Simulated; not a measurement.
# LaTe: levels along high-symmetry lines

```
La Te
1.0
     0.00000    3.24713    3.24713
     3.24713    0.00000    3.24713
     3.24713    3.24713    0.00000
La Te
1 1
Direct
  0.00000 0.00000 0.00000
  0.50000 0.50000 0.50000
```

Atom numbers follow the list: La1, Te2.

Conventional cell: a = 6.494 Å, b = 6.494 Å, c = 6.494 Å, α = 90.00°, β = 90.00°, γ = 90.00°. La (atom 1) has 6 Te at 3.25 Å as nearest neighbours. Te (atom 2) is surrounded by 6 La at 3.25 Å.

Structure from Materials Project entry mp-1560 (possibly hypothetical), not relaxed further.

No spin–orbit coupling, which matters for the heavy atoms here.

These are results of an electronic-structure code, DFT, r2SCAN, all-electron LAPW, scalar-relativistic, not measurements.

Sampling and basis: a Γ-centred 9×9×9 k mesh, Fermi–Dirac smearing of 0.05 eV, basis error target 1 meV/atom, no spin polarisation.

Points in fractions of the reciprocal vectors of this cell: Γ (0, 0, 0), X (0.5, 0, 0.5), U (0.625, 0.25, 0.625), K (0.375, 0.375, 0.75), L (0.5, 0.5, 0.5), W (0.5, 0.25, 0.75). The path joins them by straight lines in the order Γ–X–U–K–Γ–L–W–X; legs that retrace an earlier one aren't tabulated. Energies are in eV from the Fermi level.

**Question.** Metal or insulator at this level of theory?

**Answer.** No gap opens: metallic or semimetallic.

**Question.** Tabulate bands 25 to 30, counted from the lowest band of the run, along the path.

**Answer.** 
```json
{"k (1/Å)": "0.00", "point": "Γ", "band 25": "-2.72", "band 26": "-2.72", "band 27": "-0.03", "band 28": "-0.03", "band 29": "-0.03", "band 30": "0.60"}
{"k (1/Å)": "0.14", "point": "", "band 25": "-2.78", "band 26": "-2.78", "band 27": "-0.17", "band 28": "0.14", "band 29": "0.14", "band 30": "0.63"}
{"k (1/Å)": "0.28", "point": "", "band 25": "-2.93", "band 26": "-2.93", "band 27": "-0.48", "band 28": "0.57", "band 29": "0.57", "band 30": "0.72"}
{"k (1/Å)": "0.41", "point": "", "band 25": "-3.06", "band 26": "-3.06", "band 27": "-0.84", "band 28": "0.86", "band 29": "1.00", "band 30": "1.00"}
{"k (1/Å)": "0.55", "point": "", "band 25": "-3.14", "band 26": "-3.14", "band 27": "-1.16", "band 28": "1.02", "band 29": "1.25", "band 30": "1.25"}
{"k (1/Å)": "0.69", "point": "", "band 25": "-3.16", "band 26": "-3.16", "band 27": "-1.40", "band 28": "1.18", "band 29": "1.30", "band 30": "1.35"}
{"k (1/Å)": "0.83", "point": "", "band 25": "-3.15", "band 26": "-3.15", "band 27": "-1.56", "band 28": "1.29", "band 29": "1.32", "band 30": "1.40"}
{"k (1/Å)": "0.97", "point": "X", "band 25": "-3.15", "band 26": "-3.15", "band 27": "-1.61", "band 28": "1.33", "band 29": "1.34", "band 30": "1.41"}
{"k (1/Å)": "1.02", "point": "", "band 25": "-3.19", "band 26": "-3.17", "band 27": "-1.57", "band 28": "1.33", "band 29": "1.34", "band 30": "1.41"}
{"k (1/Å)": "1.07", "point": "", "band 25": "-3.32", "band 26": "-3.22", "band 27": "-1.46", "band 28": "1.32", "band 29": "1.33", "band 30": "1.40"}
{"k (1/Å)": "1.11", "point": "", "band 25": "-3.49", "band 26": "-3.30", "band 27": "-1.30", "band 28": "1.31", "band 29": "1.32", "band 30": "1.40"}
{"k (1/Å)": "1.16", "point": "", "band 25": "-3.69", "band 26": "-3.40", "band 27": "-1.11", "band 28": "1.29", "band 29": "1.31", "band 30": "1.39"}
{"k (1/Å)": "1.21", "point": "", "band 25": "-3.91", "band 26": "-3.51", "band 27": "-0.89", "band 28": "1.27", "band 29": "1.30", "band 30": "1.39"}
{"k (1/Å)": "1.26", "point": "", "band 25": "-4.06", "band 26": "-3.63", "band 27": "-0.65", "band 28": "1.24", "band 29": "1.28", "band 30": "1.38"}
{"k (1/Å)": "1.31", "point": "U", "band 25": "-4.04", "band 26": "-3.74", "band 27": "-0.40", "band 28": "1.20", "band 29": "1.25", "band 30": "1.37"}
{"k (1/Å)": "1.39", "point": "", "band 25": "-4.02", "band 26": "-3.81", "band 27": "-0.21", "band 28": "1.11", "band 29": "1.28", "band 30": "1.36"}
{"k (1/Å)": "1.48", "point": "", "band 25": "-4.00", "band 26": "-3.87", "band 27": "0.06", "band 28": "0.93", "band 29": "1.31", "band 30": "1.36"}
{"k (1/Å)": "1.56", "point": "", "band 25": "-3.97", "band 26": "-3.93", "band 27": "0.37", "band 28": "0.68", "band 29": "1.34", "band 30": "1.36"}
{"k (1/Å)": "1.65", "point": "", "band 25": "-3.97", "band 26": "-3.93", "band 27": "0.37", "band 28": "0.68", "band 29": "1.34", "band 30": "1.36"}
{"k (1/Å)": "1.73", "point": "", "band 25": "-4.00", "band 26": "-3.87", "band 27": "0.06", "band 28": "0.93", "band 29": "1.31", "band 30": "1.36"}
{"k (1/Å)": "1.82", "point": "", "band 25": "-4.02", "band 26": "-3.81", "band 27": "-0.21", "band 28": "1.11", "band 29": "1.28", "band 30": "1.36"}
{"k (1/Å)": "1.90", "point": "K", "band 25": "-4.04", "band 26": "-3.74", "band 27": "-0.40", "band 28": "1.20", "band 29": "1.25", "band 30": "1.37"}
{"k (1/Å)": "2.05", "point": "", "band 25": "-4.03", "band 26": "-3.95", "band 27": "0.42", "band 28": "1.03", "band 29": "1.14", "band 30": "1.32"}
{"k (1/Å)": "2.20", "point": "", "band 25": "-4.16", "band 26": "-3.80", "band 27": "0.77", "band 28": "0.95", "band 29": "1.04", "band 30": "1.26"}
{"k (1/Å)": "2.34", "point": "", "band 25": "-4.10", "band 26": "-3.58", "band 27": "0.46", "band 28": "0.69", "band 29": "1.17", "band 30": "1.21"}
{"k (1/Å)": "2.49", "point": "", "band 25": "-3.84", "band 26": "-3.30", "band 27": "0.19", "band 28": "0.41", "band 29": "1.02", "band 30": "1.04"}
{"k (1/Å)": "2.64", "point": "", "band 25": "-3.42", "band 26": "-3.02", "band 27": "0.02", "band 28": "0.17", "band 29": "0.57", "band 30": "0.88"}
{"k (1/Å)": "2.78", "point": "", "band 25": "-2.95", "band 26": "-2.80", "band 27": "-0.04", "band 28": "0.02", "band 29": "0.15", "band 30": "0.70"}
{"k (1/Å)": "2.93", "point": "Γ", "band 25": "-2.72", "band 26": "-2.72", "band 27": "-0.03", "band 28": "-0.03", "band 29": "-0.03", "band 30": "0.60"}
{"k (1/Å)": "3.05", "point": "", "band 25": "-2.84", "band 26": "-2.84", "band 27": "-0.01", "band 28": "0.03", "band 29": "0.03", "band 30": "0.74"}
{"k (1/Å)": "3.17", "point": "", "band 25": "-3.15", "band 26": "-3.15", "band 27": "0.03", "band 28": "0.21", "band 29": "0.21", "band 30": "1.04"}
{"k (1/Å)": "3.29", "point": "", "band 25": "-3.50", "band 26": "-3.50", "band 27": "0.12", "band 28": "0.47", "band 29": "0.47", "band 30": "1.26"}
{"k (1/Å)": "3.41", "point": "", "band 25": "-3.82", "band 26": "-3.82", "band 27": "0.28", "band 28": "0.77", "band 29": "0.77", "band 30": "1.36"}
{"k (1/Å)": "3.53", "point": "", "band 25": "-4.06", "band 26": "-4.06", "band 27": "0.51", "band 28": "1.04", "band 29": "1.04", "band 30": "1.41"}
{"k (1/Å)": "3.65", "point": "", "band 25": "-4.22", "band 26": "-4.22", "band 27": "0.75", "band 28": "1.18", "band 29": "1.18", "band 30": "1.43"}
{"k (1/Å)": "3.77", "point": "L", "band 25": "-4.27", "band 26": "-4.27", "band 27": "0.86", "band 28": "1.22", "band 29": "1.22", "band 30": "1.44"}
{"k (1/Å)": "3.86", "point": "", "band 25": "-4.25", "band 26": "-4.25", "band 27": "0.84", "band 28": "1.19", "band 29": "1.22", "band 30": "1.43"}
{"k (1/Å)": "3.96", "point": "", "band 25": "-4.20", "band 26": "-4.19", "band 27": "0.77", "band 28": "1.09", "band 29": "1.23", "band 30": "1.40"}
{"k (1/Å)": "4.06", "point": "", "band 25": "-4.12", "band 26": "-4.12", "band 27": "0.67", "band 28": "0.93", "band 29": "1.25", "band 30": "1.38"}
{"k (1/Å)": "4.16", "point": "", "band 25": "-4.04", "band 26": "-4.03", "band 27": "0.58", "band 28": "0.74", "band 29": "1.29", "band 30": "1.36"}
{"k (1/Å)": "4.25", "point": "", "band 25": "-3.97", "band 26": "-3.96", "band 27": "0.52", "band 28": "0.59", "band 29": "1.33", "band 30": "1.35"}
{"k (1/Å)": "4.35", "point": "", "band 25": "-3.92", "band 26": "-3.92", "band 27": "0.48", "band 28": "0.50", "band 29": "1.36", "band 30": "1.36"}
{"k (1/Å)": "4.45", "point": "W", "band 25": "-3.91", "band 26": "-3.91", "band 27": "0.47", "band 28": "0.47", "band 29": "1.37", "band 30": "1.37"}
{"k (1/Å)": "4.52", "point": "", "band 25": "-3.98", "band 26": "-3.82", "band 27": "0.11", "band 28": "0.78", "band 29": "1.36", "band 30": "1.38"}
{"k (1/Å)": "4.59", "point": "", "band 25": "-4.02", "band 26": "-3.72", "band 27": "-0.28", "band 28": "1.01", "band 29": "1.36", "band 30": "1.39"}
{"k (1/Å)": "4.66", "point": "", "band 25": "-3.96", "band 26": "-3.59", "band 27": "-0.66", "band 28": "1.15", "band 29": "1.35", "band 30": "1.40"}
{"k (1/Å)": "4.73", "point": "", "band 25": "-3.69", "band 26": "-3.45", "band 27": "-1.02", "band 28": "1.24", "band 29": "1.34", "band 30": "1.40"}
{"k (1/Å)": "4.80", "point": "", "band 25": "-3.43", "band 26": "-3.31", "band 27": "-1.32", "band 28": "1.30", "band 29": "1.34", "band 30": "1.40"}
{"k (1/Å)": "4.86", "point": "", "band 25": "-3.23", "band 26": "-3.20", "band 27": "-1.53", "band 28": "1.32", "band 29": "1.34", "band 30": "1.41"}
{"k (1/Å)": "4.93", "point": "X", "band 25": "-3.15", "band 26": "-3.15", "band 27": "-1.61", "band 28": "1.33", "band 29": "1.34", "band 30": "1.41"}
```

Timing: the run behind this (2 atoms in its input) took 24 s (wall time) on one thread of Arm Neoverse V1, with a peak memory of 0.4 GiB. Command: `dft run input.yaml --threads 1 --pin off --max-ram 2048MiB --backend cpu --events-out ev --progress --plain --runs-dir out`. The host was shared, so the time is rough. The program was a development build.
